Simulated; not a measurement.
Density of states of LiBeSb (P6_3mc, a = 4.165 Å, b = 4.165 Å, c = 6.771 Å, α = 90.00°, β = 90.00°, γ = 120.00°), in states per eV and primitive cell, averaged over bins of 0.5 eV. The calculation used an electronic-structure code, DFT PBE, scalar-relativistic, plane waves, PAW.

Cutoff 420 eV; k points 9×9×4 on the computed 6-atom cell (Γ-centred); Gaussian smearing, width 0.02 eV; no spin polarisation.

The cell is relaxed at this level. The states (both spins) are summed by tetrahedra on a 14×14×6 mesh at the self-consistent density. Energies are bin centres; the table starts no lower than −8 eV and ends at 6 eV, or lower where the solved bands end.

The gap is 0.89 eV at this level, with the zero inside it.

```
E − E_F (eV) total Sb 5p Be 2s Li 2s Sb 5s
       -6.10   1.93   1.26   0.44   0.13   0.04
       -5.60   2.71   1.77   0.58   0.13   0.16
       -5.10   1.71   1.18   0.21   0.09   0.16
       -4.60   2.13   1.61   0.18   0.11   0.11
       -4.10   2.43   1.92   0.16   0.09   0.10
       -3.60   2.61   2.11   0.14   0.06   0.08
       -3.10   2.49   1.99   0.12   0.06   0.07
       -2.60   2.97   2.38   0.11   0.08   0.05
       -2.10   2.99   2.43   0.06   0.06   0.03
       -1.60   1.28   1.04   0.02   0.01   0.01
       -1.10   0.62   0.52   0.00   0.00   0.00
       -0.60   0.14   0.13   0.00   0.00   0.00
       -0.10   0.00   0.00   0.00   0.00   0.00
        0.40   0.10   0.01   0.04   0.03   0.00
        0.90   2.54   0.18   0.60   0.69   0.14
        1.40   4.17   0.35   0.69   0.78   0.22
        1.90   3.29   0.35   0.43   0.35   0.12
        2.40   3.68   0.49   0.45   0.34   0.10
        2.90   2.57   0.34   0.29   0.27   0.06
        3.40   3.18   0.39   0.31   0.26   0.06
        3.90   2.24   0.28   0.23   0.18   0.05
        4.40   2.98   0.33   0.26   0.22   0.07
        4.90   2.80   0.27   0.20   0.20   0.05
        5.40   2.46   0.21   0.17   0.17   0.03
```

The columns after the total are the Löwdin projections on the occupied valence shells of the potentials. The rest of the total lies in shells that are empty in the free atom, which aren't projected, and between the atoms.

Spin-orbit coupling is left out, which matters for the bands of heavy elements.

Cost: 4 timed runs behind this took 3.3 to 75 s of wall time each, on one thread of Intel Xeon 6975P-C (Granite Rapids), where recorded. Of these: PBE single point, 75 s. Launch command of the longest: `dft run input.yaml --threads 1 --pin off --max-ram 2560MiB --backend cpu --events-out ev --progress --plain --runs-dir out`. Some hosts were shared, and the program was a development build.
